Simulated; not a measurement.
## GeSe under changes of volume

One of the cells (22.567 Å³/atom); the others are scaled copies at fixed shape and fractional positions:

```
Se Ge
1.0
    10.79000    0.00000    0.00000
     0.00000    3.82000    0.00000
     0.00000    0.00000    4.38000
Se Ge
4 4
Cartesian
  1.5969 0.9550 2.2031
  6.9919 0.9550 4.3669
  3.7981 2.8650 0.0131
  9.1931 2.8650 2.1769
  9.4844 0.9550 0.4643
  4.0894 0.9550 1.7257
  6.7006 2.8650 2.6543
  1.3056 2.8650 3.9157
```

| Quantity | Value |
| --- | --- |
| Program | unnamed code |
| Functional | PBE |
| Potentials or basis | all-electron LAPW, scalar-relativistic |
| Cutoff | 280 eV (chosen from the basis error) |
| Basis error allowed | 0.001 eV/atom |
| k mesh | 3 × 7 × 6 |
| Occupations | fermi-dirac, width 0.05 eV |
| Spin | no spin polarisation |

```csv
volume (Å³/atom),energy over the lowest point (meV/atom),pressure (GPa),gap on the mesh (eV),largest force (eV/Å)
21.213,57.52,7.9,0.49,0.646
21.664,37.81,6.2,0.54,0.484
22.115,?,?,?,?
22.567,11.75,3.2,0.64,0.252
23.018,4.53,1.9,0.68,0.177
23.469,0.73,0.8,0.72,0.147
23.921,0.00,-0.2,0.76,0.225
```

What does the run at 22.115 Å³/atom give?

Energy over the lowest point 22.70 meV/atom; pressure 4.6 GPa; gap on the mesh 0.59 eV; largest force 0.349 eV/Å.

Worked out: A Birch-Murnaghan fit of order 3 (a polynomial in V^(-2/3)) to the other rows has its minimum at 23.81 Å³/atom with B0 = V·E''(V) = 53 GPa and B' = 4.2 at fixed shape and positions, which overstates the stiffness. It gives 22.71 meV/atom at 22.115 Å³/atom, against the run's 22.70, and -dE/dV = 4.6 GPa, against 4.6. A straight line through the other rows of the gap, of slope 2.25 eV per unit of ln V, gives 0.59 eV, against the run's 0.59.

Energies are extrapolated to zero smearing.

Caveats: an odd mesh through Γ misses points on the zone boundary, where band edges often lie. Spin-orbit coupling on Ge, Se is left out.

Run times: 7 timed runs behind this (PBE single point; inputs of 8 atoms) took 47 to 58 s of wall time each (median 54 s), on 4 threads of Intel Xeon Platinum 8259CL (Skylake/Cascade Lake). Launch command: `dft run input.yaml --threads 4 --pin off --max-ram 10240MiB --backend cpu --events-out ev --progress --plain --runs-dir out`. The hosts were shared with other jobs. The program was a development build.
